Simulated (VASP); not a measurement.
**BP: single point with PBE**

The system is BP.

```
B P
1.0
     3.36580    0.00000    0.00000
    -1.68290    2.91487    0.00000
     0.00000    0.00000    4.74687
B P
2 2
Direct
  0.66667 0.33333 0.50041
  0.33333 0.66667 0.00041
  0.66667 0.33333 0.87459
  0.33333 0.66667 0.37459
```

Measurements of this composition are mostly on another form, of space group No. 216.

| Property | Result |
| --- | --- |
| Program | VASP 6.6.1 |
| Task | single point |
| Functional | PBE |
| Potentials or basis | VASP PAW PBE potentials, release 64 (B, P) |
| Cutoff | 520 eV |
| k mesh | 12 × 12 × 6 |
| Occupations | gaussian, width 0.05 eV |
| Spin | no spin polarisation |
| Dipole correction | no |
| Further INCAR settings | ALGO = Normal; EDIFF = 1e-06; NBANDS = 16 |

```json
{"Pressure": "9.2 GPa", "Largest force": "2.449 eV/Å", "Band gap on the k mesh": "none (metal or under the smearing width)"}
```

Forces on the atoms (eV/Å):
```
B    0.000  0.000 -2.449
B    0.000  0.000 -2.449
P    0.000  0.000  2.449
P    0.000  0.000  2.449
```

Stress tensor (GPa, compression positive):
```
-20.64   0.00   0.00
  0.00 -20.64   0.00
  0.00   0.00  68.83
```

Levels at points of the mesh, in eV from the Fermi level:
```csv
k point,band 5,band 6,band 7,band 8,band 9,band 10,band 11,band 12
"(0.00, 0.00, 0.00)",-3.41,-0.76,0.15,0.15,0.64,1.36,1.36,5.11
"(0.50, 0.00, 0.00)",-6.18,-5.30,-4.74,-1.57,-0.06,3.46,4.20,4.61
"(0.00, 0.00, 0.50)",-2.18,-2.18,-2.18,-2.18,1.99,1.99,3.40,3.40
"(0.50, 0.00, 0.50)",-3.98,-3.98,-2.70,-2.70,1.52,1.52,4.35,4.35
```

It took 43 s on 1 thread of Intel(R) Xeon(R) Platinum 8488C (Sapphire Rapids), on a shared host, peak memory 0.19 GiB.

Caveat: forces of over 1 eV/Å show positions far from the minimum, so gaps and moduli don't describe the material at rest.
